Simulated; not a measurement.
## PtS2: the effect of functional

PtS2:

```
Pt S
1.0
     3.58983    0.00000    0.00000
    -1.79491    3.10888    0.00000
     0.00000    0.00000    5.10511
Pt S
1 2
Cartesian
  0.0000 0.0000 0.0000
  1.7949 1.0363 3.9462
  0.0000 2.0726 1.1589
```

The cell isn't the ideal one: volume scaled by 1.04.

Alike in all runs:

| Property | Result |
| --- | --- |
| Program | unnamed code |
| Task | single point |
| Potentials or basis | all-electron LAPW, scalar-relativistic |
| Cutoff | 266 eV (chosen from the basis error) |
| Basis error allowed | 0.002 eV/atom |
| k mesh | 9 × 9 × 5 |
| Occupations | fermi-dirac, width 0.05 eV |
| Spin | no spin polarisation |

```csv
functional,gap on the mesh (eV),pressure (GPa),largest force (eV/Å)
LDA,0.87,-2.3,0.24
PBEsol,?,?,?
r2SCAN,1.15,2.9,0.64
```

Question: What does the run with functional PBEsol give?

Answer: gap on the mesh 0.92 eV; pressure 0.3 GPa; largest force 0.38 eV/Å.

Caveats: spin-orbit coupling is left out, which moves the levels of the heavy elements; an odd mesh through Γ misses points on the zone boundary, where band edges often lie.

Wall time of the runs with 3 atoms in the input: LDA single point, 14 s; PBEsol single point, 14 s; r2SCAN single point, 16 s. They ran on 2 threads of Arm Neoverse V2. This isn't a like-for-like benchmark. The hosts were shared, so the times are rough. The program was a development build.
